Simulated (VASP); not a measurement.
# WS2 in VASP: further runs, part 2 of 2

VASP 6.6.1. The steps go on from the part before.

### 5 Band structure, PBE0

Contents of POSCAR:

```
WS2                                     
1.0
    3.1595117193      0.0000000000      0.0000000000
   -1.5797558596      2.7362174085      0.0000000000
    0.0000000000      0.0000000000     21.1250000000
  S               W             
     2     1
Direct
     0.3333333300000021    0.6666666699999979    0.4253894794286452
     0.3333333300000021    0.6666666699999979    0.5746105205713548
     0.6666666699999979    0.3333333300000021    0.5000000000000000
```

Contents of INCAR.step1:

```
SYSTEM = WS2
  PREC = Accurate
  ENCUT = 520
  EDIFF = 1E-5
  ISMEAR = 0
  SIGMA = 0.03
  LREAL = .False.
  LASPH = .True.
  NELM = 80
  ALGO = Normal
  ISIF = 2
  LWAVE = .True.
  LCHARG = .False.
  LMAXMIX = 4
  LDIPOL = .True.
  IDIPOL = 3
  DIPOL = 0.5 0.5 0.500
  NBANDS = 20
  LVHAR = .True.
  LVACPOTAV = .True.
  KPAR = 4
  GGA = PE
```

Contents of INCAR.step2:

```
SYSTEM = WS2
  PREC = Accurate
  ENCUT = 520
  EDIFF = 1E-7
  ISMEAR = 0
  SIGMA = 0.03
  LREAL = .False.
  LASPH = .True.
  NELM = 80
  ALGO = Normal
  ISIF = 2
  LWAVE = .False.
  LCHARG = .False.
  LMAXMIX = 4
  LDIPOL = .True.
  IDIPOL = 3
  DIPOL = 0.5 0.5 0.500
  GGA = PE
  LHFCALC = .True.
  AEXX = 0.25
  PRECFOCK = Fast
  HFRCUT = -1
  NBANDS = 20
  LVHAR = .True.
  LVACPOTAV = .True.
  KPAR = 4
  ISTART = 1
```

Contents of KPOINTS:

```
regular mesh
0
Gamma
  9 9 1
  0 0 0
```

Contents of KPOINTS_OPT:

```
explicit points
3
Reciprocal
 0.0000000000  0.0000000000  0.0000000000 1
 0.5000000000  0.0000000000  0.0000000000 1
 0.3333333300  0.3333333300  0.0000000000 1
```

Potentials or basis: VASP PAW PBE potentials, release 64 (S, W_sv).

Command:

```bash
cat potpaw_PBE.64/S/POTCAR potpaw_PBE.64/W_sv/POTCAR > POTCAR
cp INCAR.step1 INCAR
mpirun -np 4 vasp_std > vasp.out
cp INCAR.step2 INCAR
mpirun -np 4 vasp_std > vasp.out
```

OUTCAR:

```text
SYSTEM = WS2
   PREC = Accurate
   ENCUT = 520
   EDIFF = 1E-7
   ISMEAR = 0
   LREAL = .False.
   LASPH = .True.
   NELM = 80
   ISIF = 2
   GGA = PE
   LHFCALC = .True.
   AEXX = 0.25
   PRECFOCK = Fast
   ISTART = 1

 ion  position               nearest neighbor table
   1  0.333  0.667  0.425-   3 2.41   3 2.41   3 2.41
   2  0.333  0.667  0.575-   3 2.41   3 2.41   3 2.41
   3  0.667  0.333  0.500-   1 2.41   2 2.41   1 2.41   2 2.41   1 2.41   2 2.41

  LATTYP: Found a hexagonal cell.
 ALAT       =     3.1595117193
 C/A-ratio  =     6.6861597224

  Lattice vectors:

 A1 = (   3.1595117193,   0.0000000000,   0.0000000000)
 A2 = (  -1.5797558596,   2.7362174085,   0.0000000000)
 A3 = (   0.0000000000,   0.0000000000,  21.1250000000)

Analysis of symmetry for initial positions (statically):
=====================================================================
 Subroutine PRICEL returns:
 Original cell was already a primitive cell.

 Routine SETGRP: Setting up the symmetry group for a
 hexagonal supercell.

 Subroutine GETGRP returns: Found 12 space group operations
[... 165 lines left out ...]

  energy without entropy =      -30.34166497  energy(sigma->0) =      -30.34166497

 E-fermi :  -2.5660     XC(G=0):  -2.8473

 val. band max:       -2.7342203581   @ k =   0.3333   0.3333   0.0000
 cond. band min:       0.3248070682   @ k =   0.3333   0.3333   0.0000
 fundamental gap:      3.0590274263
 Fermi energy:        -2.5659917808

 k-point     1 :       0.0000    0.0000    0.0000
  band No.  band energies     occupation
      1     -80.8626      2.00000
      2     -43.6541      2.00000
      3     -43.4369      2.00000
      4     -43.4369      2.00000
      5     -19.3252      2.00000
      6     -17.5437      2.00000
[... 265 lines left out ...]
     19       5.9750      0.00000
     20       8.1614      0.00000

------------------------ aborting loop because EDIFF is reached ----------------------------------------

  FORCE on cell =-STRESS in cart. coord.  units (eV):
  Direction    XX          YY          ZZ          XY          YZ          ZX
  --------------------------------------------------------------------------------------
  -------------------------------------------------------------------------------------
  Total       -0.6511931     -0.6511931     -1.4558388     -0.0000000      0.0000000      0.0000000
  in kB       -5.7128535     -5.7128535    -12.7719315     -0.0000000      0.0000000      0.0000000
  external PRESSURE =      -8.0658795 kB  Pullay stress =       0.0000000 kB

 VOLUME and BASIS-vectors are now :
 -----------------------------------------------------------------------------
  energy-cutoff  :      520.00
  volume of cell :      182.63
      direct lattice vectors                 reciprocal lattice vectors
     3.159511719  0.000000000  0.000000000     0.316504602  0.182734018  0.000000000
    -1.579755860  2.736217408  0.000000000     0.000000000  0.365468035  0.000000000
     0.000000000  0.000000000 21.125000000     0.000000000  0.000000000  0.047337278

 POSITION                                       TOTAL-FORCE (eV/Angst)
 -----------------------------------------------------------------------------------
     -0.00000      1.82414      8.98635         0.000000      0.000000      0.449658
     -0.00000      1.82414     12.13865        -0.000000     -0.000000     -0.449658
      1.57976      0.91207     10.56250        -0.000000      0.000000      0.000000
 -----------------------------------------------------------------------------------
    total drift:                               -0.000001      0.000001     -0.000000

  FREE ENERGIE OF THE ION-ELECTRON SYSTEM (eV)
  ---------------------------------------------------
  free  energy   TOTEN  =       -30.3416649655 eV

  energy  without entropy=      -30.3416649655  energy(sigma->0) =      -30.34166497

 vacuum level on the upper side and lower side of the slab         3.649         3.649
```

OSZICAR.step1:

```text
N       E                     dE             d eps       ncg     rms          rms(c)
DAV:   1     0.188559779456E+03    0.18856E+03   -0.13709E+04   576   0.105E+03
DAV:   2    -0.855785118703E+01   -0.19712E+03   -0.19194E+03   608   0.247E+02
DAV:   3    -0.247155287719E+02   -0.16158E+02   -0.16063E+02   680   0.686E+01
[... 11 lines left out ...]
DAV:  15    -0.236657645832E+02   -0.20806E-03   -0.37136E-05   548   0.288E-02    0.236E-02
DAV:  16    -0.236658393929E+02   -0.74810E-04   -0.82524E-06   516   0.139E-02    0.741E-03
DAV:  17    -0.236658787694E+02   -0.39376E-04   -0.24456E-06   460   0.833E-03    0.460E-03
DAV:  18    -0.236658952584E+02   -0.16489E-04   -0.10626E-06   416   0.440E-03    0.700E-03
DAV:  19    -0.236658975968E+02   -0.23383E-05   -0.18508E-07   360   0.238E-03
   1 F= -.23665898E+02 E0= -.23665898E+02  d E =-.983782E-12
```

Wall time 13 min (4 MPI ranks of Intel Xeon Platinum 8488C (Sapphire Rapids), shared host); peak memory 0.39 GiB.

Results:

```
Free energy                            : -30.3417 eV
Largest force                          : 0.450 eV/Å
Band gap on the k mesh                 : 3.06 eV, direct
Band gap along the path                : 3.06 eV, direct
Ionisation potential of the upper face : 6.38 eV
```

Forces on the atoms (eV/Å):
```
S    0.000  0.000  0.450
S    0.000  0.000 -0.450
W    0.000  0.000  0.000
```

Caveat: the PAW data sets were made with another functional, which shifts forces and pressure a little; spin-orbit coupling is left out, which moves the levels of the heavy elements.

### 6 The runs side by side

```tsv
task	level	k mesh	cutoff (eV)	by perturbation theory	dipole correction	grid for exact exchange (PRECFOCK)	screening parameter	exchange at q = 0	gap on the mesh (eV)	largest force (eV/Å)
phonons	PBE+D3(BJ)	12 × 12 × 1	600	no	-	-	-	-	-	-
band structure	PBE+D3(BJ)	9 × 9 × 1	520	-	yes	-	-	-	1.92	-
band structure	HSE06	9 × 9 × 1	520	-	yes	Fast	0.2 1/A	-	2.43	0.46
band structure	PBE0	9 × 9 × 1	520	-	yes	Fast	-	truncated	3.06	0.45
```

Alike in all rows: potentials or basis VASP PAW PBE potentials, release 64 (S, W_sv); no spin polarisation; cell as given; smearing gaussian 0.03 eV.

On the cell as given the gap runs from 1.92 eV (PBE+D3(BJ)) to 3.06 eV (PBE0).

Caveats: spin-orbit coupling is left out, which moves the levels of the heavy elements (some runs); the PAW data sets were made with another functional, which shifts forces and pressure a little (some runs).

Absolute energies hang on the potentials; compare differences alone.
